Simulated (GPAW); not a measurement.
# Zn (P6_3/mmc) in GPAW: reference runs, part 2 of 2

GPAW 26.7.0. The steps go on from the part before.

### 4 Equation of state, PBEsol

run.py

```python
from ase import Atoms
from ase.eos import EquationOfState
from ase.io import Trajectory
from ase.units import GPa
from gpaw import GPAW, PW, setup_paths

setup_paths.insert(0, '.')

atoms = Atoms(['Zn', 'Zn'],
              cell=[[2.67, 0.0, 0.0],
                    [-1.335, 2.3122878281, 0.0],
                    [0.0, 0.0, 4.966]],
              scaled_positions=[[0.6666666667, 0.3333333333, 0.75],
                                [0.3333333333, 0.6666666667, 0.25]],
              pbc=True)

traj = Trajectory('eos.traj', 'w')
volumes, energies = [], []
for x in [0.94, 0.96, 0.98, 1.0, 1.02, 1.04, 1.06]:
    a = atoms.copy()
    a.set_cell(atoms.cell * x**(1 / 3), scale_atoms=True)
    calc = GPAW(mode=PW(600),
                xc='PBEsol',
                kpts={'size': (11, 11, 6), 'gamma': True},
                occupations={'name': 'fermi-dirac', 'width': 0.05},
                nbands=21,
                convergence={'density': 1e-05, 'energy': 1e-05},
                maxiter=150,
                txt=f'eos-{x:.2f}.txt')
    a.calc = calc
    energies.append(a.get_potential_energy(force_consistent=True))
    volumes.append(a.get_volume())
    p = -a.get_stress()[:3].mean() / GPa
    calc.write(f'eos-{x:.2f}.gpw')
    traj.write(a)
    print(f'{x:.2f} {volumes[-1]:10.4f} A^3 {energies[-1]:14.6f} eV {p:9.3f} GPa', flush=True)

v0, e0, B = EquationOfState(volumes, energies, eos='birchmurnaghan').fit()
print(f'V0 = {v0:.4f} A^3, E0 = {e0:.6f} eV, B0 = {B / GPa:.2f} GPa')
```

Potentials or basis: PAW data sets generated in the run's folder for this functional, pw.

The run is started by

```console
$ gpaw-setup -f PBEsol Zn
$ OMP_NUM_THREADS=1 python run.py
```

Log:

```text
__  _  _
 | _ |_)|_||  |
 |__||  | ||/\| - 26.7.0

Input parameters:
  mode=PW(ecut=600.0),
  convergence={'density': 1e-05, 'energy': 1e-05},
  kpts=MonkhorstPack(size=(11, 11, 6), gamma=True),
  maxiter=150,
  nbands=21,
  occupations=Occupations(name='fermi-dirac', width=0.05),
  xc=XC(name='PBEsol')

Diagonalizing LCAO Hamiltonian
Converting LCAO to pw mode

          Zn

        Zn

Atoms  # Å, Bohr magnetons
|   | symbol |         x |        y |        z |    initial magnetic moments |
|---|--------|-----------|----------|----------|-----------------------------|
| 0 |     Zn |  1.307747 | 0.755028 | 3.648468 | ( 0.0000,  0.0000,  0.0000) |
| 1 |     Zn | -0.000000 | 1.510057 | 1.216156 | ( 0.0000,  0.0000,  0.0000) |

Unit cell  # Å
| periodic |         x |        y |        z |  lengths |     angles |
|----------|-----------|----------|----------|----------|------------|
|      yes |  2.615495 | 0.000000 | 0.000000 | 2.615495 |  90.000000 |
|      yes | -1.307747 | 2.265085 | 0.000000 | 2.615495 |  90.000000 |
|      yes |  0.000000 | 0.000000 | 4.864625 | 4.864625 | 120.000000 |

Number of symmetries: 12
Symmetry operations  # r_c * U_cc + t_c -> r_c
|    | kind |            matrix            |
|----|------|------------------------------|
|  0 |  σ   |  1, 1, 0,  0,-1, 0,  0, 0, 1 |
|  1 |  S6  |  1, 1, 0, -1, 0, 0,  0, 0,-1 |
|  2 |  E   |  1, 0, 0,  0, 1, 0,  0, 0, 1 |
|  3 |  C2  |  1, 0, 0, -1,-1, 0,  0, 0,-1 |
|  4 |  C2  |  0, 1, 0,  1, 0, 0,  0, 0,-1 |
|  5 |  C3  |  0, 1, 0, -1,-1, 0,  0, 0, 1 |
|  6 |  S6  |  0,-1, 0,  1, 1, 0,  0, 0,-1 |
|  7 |  σ   |  0,-1, 0, -1, 0, 0,  0, 0, 1 |
|  8 |  σ   | -1, 0, 0,  1, 1, 0,  0, 0, 1 |
|  9 |  i   | -1, 0, 0,  0,-1, 0,  0, 0,-1 |
| 10 |  C3  | -1,-1, 0,  1, 0, 0,  0, 0, 1 |
| 11 |  C2  | -1,-1, 0,  0, 1, 0,  0, 0,-1 |

BZ-sampling:
  Number of BZ points: 726
  Number of IBZ points: 84

  Monkhorst-Pack size: [11, 11, 6]
  Monkhorst-Pack shift: [0.0, 0.0, 0.08333333333333333]

K-points  # in reciprocal-cell coordinates
|     |                                coordinates |     weight |
|-----|--------------------------------------------|------------|
|   0 | (  0.00000000,   0.00000000,   0.00000000) | 0.00137741 |
|   1 | (  0.00000000,   0.00000000,   0.16666667) | 0.00275482 |
|   2 | (  0.00000000,   0.00000000,   0.33333333) | 0.00275482 |
|   3 | (  0.00000000,   0.00000000,   0.50000000) | 0.00137741 |
|   4 | (  0.09090909,   0.00000000,  -0.33333333) | 0.00826446 |
|   5 | (  0.09090909,   0.00000000,  -0.16666667) | 0.00826446 |
|   6 | (  0.09090909,   0.00000000,   0.00000000) | 0.00826446 |
|   7 | (  0.09090909,   0.00000000,   0.16666667) | 0.00826446 |
|   8 | (  0.09090909,   0.00000000,   0.33333333) | 0.00826446 |
|   9 | (  0.09090909,   0.00000000,   0.50000000) | 0.00826446 |
| ... |                                            |            |
|  83 | (  0.45454545,   0.45454545,   0.50000000) | 0.00826446 |

Plane wave coefficients: 974
Cutoff: 600.0 eV

Spin-components: 1 (collinear spins)
Bands:           21
Projectors:      12
Spin-degeneracy: 2
Datatype:        complex128

Parallelization:
  kpt:    1
  domain: 1
  band:   1

Density:
  Valence electrons: 24.0
  Components: 1
  Grid points: [15 15 28]
  Charge: 0.0  # |e|

Potential:
  Grid points: [15 15 28]

species:
  Zn:
    name:    Zinc
    Z:       30.0
    valence: 12
    core:    18
    charge:  0.0  # [|e|]
    compensation charges:
      type: gauss
      rc: 0.37  # [Å]
      lmax: 2
    cutoffs:
      filter: 2.14  # [Å]
      core: 2.28  # [Å]
    projectors
    | kind |    occ | energy [eV] | rcut [Å] |
    |------|--------|-------------|----------|
    |   4s |  2.000 |      -5.996 |    1.286 |
    |   4p |  0.000 |      -1.076 |    1.270 |
    |   3d | 10.000 |     -10.170 |    1.180 |
    |    s |        |      21.215 |    1.286 |
    |    p |        |      26.135 |    1.270 |
    |    d |        |      17.041 |    1.180 |

    Using partial waves for Zn as LCAO basis

Reference energy: -97645.491220  # eV

eigensolver:
[... 26 lines left out ...]
convergence criteria:
- Maximum integral of absolute [dens]ity change: 1e-05 electrons / valence electron
- Maximum [total energy] change in last 3 cyles: 1e-05 eV / valence electron
- Maximum integral of absolute [eigenst]ate change: 4e-08 eV^2 / valence electron
maximum number of iterations: 150

SCF iterations
|iter     | |      energy | eigst |  dens |
|---------|-|-------------|-------|-------|
|iter:   1| |   -3.524981 | +0.24 |       |
|iter:   2| |   -3.460936 | -2.64 | -1.37 |
|iter:   3| |   -3.308331 | -1.71 | -1.42 |
|iter:   4| |   -3.312276 | -3.27 | -1.90 |
|iter:   5| |   -3.313619 | -3.27 | -2.24 |
|iter:   6| |   -3.313693 | -5.13 | -3.59 |
|iter:   7| |   -3.313708c| -5.86 | -3.77 |
|iter:   8| |   -3.313708c| -7.41c| -4.42 |
|iter:   9| |   -3.313708c| -8.14c| -4.85 |
|iter:  10| |   -3.313708c| -7.77c| -5.62c|

Converged in 10 steps
Energy contributions relative to reference atoms: (reference = -97645.491220)

Energy contributions:
  Kinetic:          -5.142952
  Coulomb:           8.473964
  Zero:             -0.069865
  External:          0.000000
  Xc:               -6.572516
  Entropy:          -0.004679
  Spinorbit:         0.000000
  ----------------------------
  Free energy:      -3.316048
  Extrapolated:     -3.313708

dipole moment: (-0.000000, -0.000000, -0.000000)  # |e|*Ang

Fermi level: 6.924
Eigenvalues  # (at kpt = [0.000, 0.000, 0.000])
| band index |      eig [eV] | occ [0-2] |
|------------|---------------|-----------|
|          0 |        -3.765 |     2.000 |
|        ... |               |           |
|          5 |        -0.633 |     2.000 |
|          6 |        -0.633 |     2.000 |
|          7 |        -0.271 |     2.000 |
|          8 |        -0.271 |     2.000 |
|          9 |        -0.043 |     2.000 |
|         10 |        -0.043 |     2.000 |
[... 8 lines left out ...]
|         19 |        26.759 |     0.000 |
|         20 |        27.928 |     0.000 |

No gap
No difference between direct/indirect transitions

Stress tensor  # eV/Ang^3
|        x |        y |        z |
|----------|----------|----------|
| 0.002960 | 0.000000 | 0.000000 |
| 0.000000 | 0.002960 | 0.000000 |
| 0.000000 | 0.000000 | 0.017541 |

# Writing to eos-0.94.gpw (mode='')
```

Results:

```yaml
Equilibrium_volume: "14.22 Å³/atom (rough: see the caveat)"
Bulk_modulus_at_fixed_shape_and_positions: 93 GPa (rough)
```

Energy against volume, from the lowest point:
| volume (Å³/atom) | energy (meV/atom) |
| --- | --- |
| 14.410 | 0.00 |
| 14.716 | 4.02 |
| 15.023 | 11.12 |
| 15.330 | 20.93 |
| 15.636 | 33.09 |
| 15.943 | 47.31 |
| 16.249 | 63.30 |

Caveat: the minimum lies near or beyond the end of the volumes run; the cell was scaled at fixed shape and fractional positions, which overstates the stiffness of a crystal with free parameters, most of all of layers and chains.

### 5 The runs side by side

```tsv
task	cell	gap on the mesh (eV)	pressure (GPa)
single point	as given	none	-5.8
single point	atoms moved at random, drawn with an rms of 0.05 Å	none	-5.8
equation of state	as given	-	-
```

Alike in all rows: level PBEsol; potentials or basis PAW data sets generated in the run's folder for this functional, pw; no spin polarisation; k mesh 11 × 11 × 6; cutoff (eV) 600; smearing fermi-dirac 0.05 eV.

Caveats: the minimum lies near or beyond the end of the volumes run (some runs); the cell was scaled at fixed shape and fractional positions, which overstates the stiffness of a crystal with free parameters, most of all of layers and chains (some runs).

Total energies depend on the potentials used, so only differences within one code and one set of settings carry meaning.
